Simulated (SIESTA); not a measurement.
SiO2:

```
Si O
1.0
     4.91497    0.00000    0.00000
    -2.45748    4.25649    0.00000
     0.00000    0.00000    5.43130
Si O
3 6
Direct
  0.46891 0.00000 0.33333
  0.00000 0.46891 0.66667
  0.53109 0.53109 0.00000
  0.85583 0.58661 0.88178
  0.73078 0.14417 0.54844
  0.41339 0.26922 0.21511
  0.14417 0.73078 0.45156
  0.58661 0.85583 0.11822
  0.26922 0.41339 0.78489
```

The cell comes from a database or a generator and needn't be the stable form of this composition.

| Item | Value |
| --- | --- |
| Program | SIESTA 5.4.2 |
| Task | single point |
| Functional | PBE |
| Potentials or basis | PseudoDojo 0.4 standard (PBE files) |
| Basis | DZP (energy shift 0.003 Ry) |
| Grid cutoff | 800 Ry |
| Energy shift | 0.003 Ry |
| k mesh | 6 × 6 × 5 |
| Occupations | fermi-dirac, width 0.05 eV |
| Spin | no spin polarisation |

On this cell: pressure 7.7 GPa; largest force 0.657 eV/Å; band gap on the k mesh 6.03 eV, indirect (least direct gap 6.34 eV).

The same run follows on a disturbed copy (atoms moved at random, drawn with an rms of 0.05 Å):

```
Si O
1.0
     4.91497    0.00000    0.00000
    -2.45748    4.25649    0.00000
     0.00000    0.00000    5.43130
Si O
3 6
Direct
  0.47258 0.00540 0.33255
  0.99837 0.47103 0.66430
  0.52779 0.53689 0.00276
  0.85753 0.60656 0.88538
  0.73066 0.14649 0.54703
  0.40259 0.26428 0.21508
  0.14973 0.72301 0.44494
  0.58375 0.85276 0.12073
  0.26534 0.40471 0.78643
```

**Question.** What changes?

**Answer.** The energy moves by +11.6 meV/atom; pressure 7.1 GPa; largest force 1.997 eV/Å; band gap on the k mesh 5.90 eV, indirect (least direct gap 6.22 eV).

Forces in eV/Å, atoms in the order of the input:
```
Si  -0.523 -0.339 -0.145
Si  -0.040  0.575  1.638
Si   0.420 -1.618 -0.431
O    1.627 -0.278 -1.124
O    0.374 -0.403  0.632
O   -0.398  0.349  0.021
O   -0.708  0.186 -0.183
O   -0.069  1.726  0.094
O   -0.685 -0.196 -0.503
```

Stress tensor (GPa, compression positive):
```
5.80 0.62 0.81
0.62 9.51 0.91
0.81 0.91 6.02
```

Caveats: an odd mesh through Γ misses points on the zone boundary, where band edges often lie; the basis of atomic orbitals isn't converged, which shifts pressures, moduli and gaps.

Timing: two timed runs behind this (PBE single point; inputs of 9 atoms) took 1.9 min of wall time each, on one thread of Arm Neoverse V2. Launch command: `siesta < SiO2.fdf > SiO2.out 2>&1`. The hosts were shared, so the times are rough.
